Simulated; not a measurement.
What does this script print? It uses an electronic-structure code, Python API.

`run_phonons.py`
```python
"""Lattice dynamics of BaInGe in a supercell."""

from pathlib import Path

import dft as az
from ase import Atoms
import numpy as np

atoms = Atoms(
    ["Ba", "In", "Ge"],
    scaled_positions=[
        [0.0, 0.0, 0.00674],
        [1 / 3, 2 / 3, 0.53556],
        [2 / 3, 1 / 3, 0.4577],
    ],
    cell=[
        [4.71261, 0.0, 0.0],
        [-2.35631, 4.08124, 0.0],
        [0.0, 0.0, 5.09437],
    ],
    pbc=True,
)
system = az.Crystal.from_ase(atoms)

# the cell itself: zone-centre modes alone
job = (
    system.calculation()
    .functional("PBEsol")
    .basis(470)
    .occupations("gaussian", width=0.05)  # fractional filling near the Fermi level
    .scf(max_iterations=50)
    .kpoints(7, 7, 6)
    .phonons("fd", supercell=1)
)
done = job.run(threads=1, runs_dir="out")
folder = Path(done.output_folder) / "results"
ph = done.phonons

for mode, w in enumerate(ph.gamma_omega_inv_cm, start=1):
    print(f"Gamma mode {mode:2d}: {w:8.1f} 1/cm  {w / 33.35641:7.3f} THz")
print(f"{ph.n_members} displaced supercells, sum-rule residual {ph.asr_residual_pre_ev_ang2:.1e} eV/A^2")
optical = np.sort(ph.gamma_omega_inv_cm)
print("imaginary modes at Gamma:", int((optical < -10).sum()), "- highest mode", round(float(optical[-1]), 1), "1/cm")
```

```console
$ python run_phonons.py
RunWarning: on the 15×15×12 q-mesh 13 entries of the irreducible table, 1.963e-2 modes per cell, the lowest at -13.24 cm⁻¹, stand at or below zero and are read as no rigid motion or as one in doubt: the zero-point energy, F, S and C_V leave that weight out. The structure may be unstable at those wave vectors; or the [...]
Gamma mode  1:      0.0 1/cm    0.000 THz
Gamma mode  2:      0.0 1/cm    0.000 THz
Gamma mode  3:      0.0 1/cm    0.000 THz
Gamma mode  4:     50.4 1/cm    1.511 THz
Gamma mode  5:     83.1 1/cm    2.492 THz
Gamma mode  6:     83.1 1/cm    2.492 THz
Gamma mode  7:     87.1 1/cm    2.611 THz
Gamma mode  8:    175.7 1/cm    5.268 THz
Gamma mode  9:    175.7 1/cm    5.268 THz
6 displaced supercells, sum-rule residual 9.5e-05 eV/A^2
imaginary modes at Gamma: 0 - highest mode 175.7 1/cm
```
(Warnings from the package without file and line, shortened.)

The cell isn't relaxed first, so the values belong to this volume. The mesh is modest for a metal, so energies can be off by several to tens of meV an atom and pressures by half a GPa or more; differences at equal mesh fare better. Some modes are imaginary (printed negative) at these settings, from an unstable structure or from unconverged force constants, so sums over modes carry no meaning. This cell is a computed structure, which may not be the phase found in nature. The structure is taken as given and the supercell is small; imaginary modes can come from an unrelaxed or unstable start. Phonons of metals also depend on mesh and smearing. Wall time of the script: 4 min on 1 thread of Intel(R) Xeon(R) Processor @ 2.50GHz (Skylake/Cascade Lake), with other jobs on the host, peak memory 0.63 GiB.

(Lines on the test bed's own set-up are left out of the output.)
